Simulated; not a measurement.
# How much do the gradients of FeBiO₃ depend on the method?

Cell: a measured structure from the Crystallography Open Database (COD) whose atoms were relaxed with PBE, the cell held.

Space group Cc (No. 9); a = 9.6598, b = 5.5769, c = 5.6289 Å, β = 124.88°.

| site | Wyckoff | site symmetry | x | y | z |
| --- | --- | --- | --- | --- | --- |
| Fe | 4a | 1 | 0.0601 | 0.2499 | 0.2084 |
| Bi | 4a | 1 | 0.3348 | 0.7500 | 0.5327 |
| O5 | 4a | 1 | 0.0719 | 0.9513 | 0.3978 |
| O6 | 4a | 1 | 0.9992 | 0.4761 | 0.3977 |
| O8 | 4a | 1 | 0.2981 | 0.3225 | 0.3980 |

One atom of each set is listed; the run and its k-mesh use a cell of 10 atoms with edges of 5.58, 5.58, 5.63 Å.

First run. The numbers come from a DFT calculation (PBE, plane waves and PAW, scalar-relativistic, collinear spin, 420 eV cutoff, Γ-centred 7×8×7 k-points, Fermi–Dirac smearing 0.02 eV). Start moments as typed (μB): 5 on each Fe, none on the rest. The program fits them to the shells of the files, so those used differ somewhat.

```tsv
site	V_zz (10²¹ V/m²)	η	m (μB)
Fe	2.62	0.01	3.46
Bi	-17.39	0.00	0.00
O5	-2.97	0.40	0.07
O6	-2.98	0.39	0.07
O8	-2.96	0.40	0.07
```

Second run. The same atoms and settings, except that the functional is PBEsol.

(1) What does the second run give?

Results:

(1) 

| site | V_zz | η | change of V_zz | m (μB) |
| --- | --- | --- | --- | --- |
| Fe | 2.54 | 0.01 | -0.08 | 3.43 |
| Bi | -16.85 | 0.01 | +0.54 | 0.00 |
| O5 | -2.89 | 0.38 | +0.08 | 0.07 |
| O6 | -2.89 | 0.37 | +0.09 | 0.07 |
| O8 | -2.87 | 0.38 | +0.09 | 0.07 |

The largest change of V_zz is on Bi, from -17.39 to -16.85. In per cent, |V_zz| changes by -3 on Fe, -3 on Bi, -3 on O (all sites that start above 0.5).

The moments were started parallel, and the run ended with some of them reversed. Spin–orbit coupling is left out, which by the program's warning shifts gradients at and beside heavy atoms such as Bi by some per cent, and by up to a factor of two. The magnetic order is the one that the run reached from its start moments, not necessarily the measured one.
For the first run: With these PAW files V_zz is typically within 2 to 3 % of all-electron values, but misses above 10 % occur on Fe.
For the second run: The program didn't check the stability of this electronic state in full, so a lower one may lie near.

Timing: of two timed runs behind this (inputs of 10 atoms), the shorter needed 88 s of wall time and the longer 2.3 min, on 4 threads of AMD EPYC 9R45 (Zen 5). Launch command: `dft run input.yaml --threads 4 --pin off --max-ram 8192MiB --backend cpu --events-out ev --progress --plain --runs-dir out`. The hosts were shared, and the program was a development build.
